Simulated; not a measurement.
# GdAg (Pm-3m): the volume from the results

```
Gd Ag
1.0
     3.65300    0.00000    0.00000
     0.00000    3.65300    0.00000
     0.00000    0.00000    3.65300
Gd Ag
1 1
Direct
  0.50000 0.50000 0.50000
  0.00000 0.00000 0.00000
```

The reference geometry is a structure as deposited in COD; nothing is relaxed.

Functional, mesh and filling: PBE, 9×9×9 k mesh, Fermi–Dirac smearing of 0.1 eV. PAW means the program on its default frozen-core files. Site moments are integrated in spheres about the atoms. Start moments (μB): Gd1 7.

The cell is scaled evenly, and every run starts from the same moments. Some of the runs:

```json
{"V/V₀": "0.85", "cell moment (μB)": "7.24", "largest site moment (μB)": "7.02", "F − F(V₀) (meV/atom)": "191"}
{"V/V₀": "1.05", "cell moment (μB)": "7.13", "largest site moment (μB)": "6.97", "F − F(V₀) (meV/atom)": "-3"}
{"V/V₀": "1.1", "cell moment (μB)": "7.12", "largest site moment (μB)": "6.96", "F − F(V₀) (meV/atom)": "14"}
```

Another run of the series gave cell moment (μB) = 7.17, largest site moment (μB) = 6.99, F − F(V₀) (meV/atom) = 28. At which V/V₀ was it made?
A. 0.9
B. 0.95
C. 1.18
D. 0.72
E. 0.8

B. V/V₀ = 0.95.

Another run of the series gave cell moment (μB) = 7.28, largest site moment (μB) = 7.03, F − F(V₀) (meV/atom) = 351. At which V/V₀ was it made?
A. 1.18
B. 0.95
C. 0.9
D. 0.72
E. 0.8

E. V/V₀ = 0.8.

The whole series:

```json
{"V/V₀": "0.72", "cell moment (μB)": "7.35", "largest site moment (μB)": "7.03", "F − F(V₀) (meV/atom)": "776"}
{"V/V₀": "0.8", "cell moment (μB)": "7.28", "largest site moment (μB)": "7.03", "F − F(V₀) (meV/atom)": "351"}
{"V/V₀": "0.85", "cell moment (μB)": "7.24", "largest site moment (μB)": "7.02", "F − F(V₀) (meV/atom)": "191"}
{"V/V₀": "0.9", "cell moment (μB)": "7.20", "largest site moment (μB)": "7.00", "F − F(V₀) (meV/atom)": "88"}
{"V/V₀": "0.95", "cell moment (μB)": "7.17", "largest site moment (μB)": "6.99", "F − F(V₀) (meV/atom)": "28"}
{"V/V₀": "1", "cell moment (μB)": "7.15", "largest site moment (μB)": "6.98", "F − F(V₀) (meV/atom)": "0"}
{"V/V₀": "1.05", "cell moment (μB)": "7.13", "largest site moment (μB)": "6.97", "F − F(V₀) (meV/atom)": "-3"}
{"V/V₀": "1.1", "cell moment (μB)": "7.12", "largest site moment (μB)": "6.96", "F − F(V₀) (meV/atom)": "14"}
{"V/V₀": "1.18", "cell moment (μB)": "7.10", "largest site moment (μB)": "6.94", "F − F(V₀) (meV/atom)": "68"}
```

Without U a semilocal functional puts the f levels too near the Fermi level, which can change moments and the order of magnetic states; site and cell moments are spin moments. Under strong compression frozen cores are worth checking against an all-electron run. Spin–orbit coupling is left out although heavy atoms are present. With open f shells a run can end in a state that isn't the lowest. None of this fixes the real material's magnetic order: only patterns that fit the cell were computed, at zero temperature, with a functional that can overstate moments.

Time and hardware: 9 timed runs behind this (inputs of 2 atoms) took 7.7 to 11 s of wall time each (median 9.1 s), on one thread of Arm Neoverse V1. Launch command: `dft run input.yaml --threads 1 --pin off --max-ram 3072MiB --backend cpu --events-out ev --progress --plain --runs-dir out`. The hosts were shared, and the program was a development build.
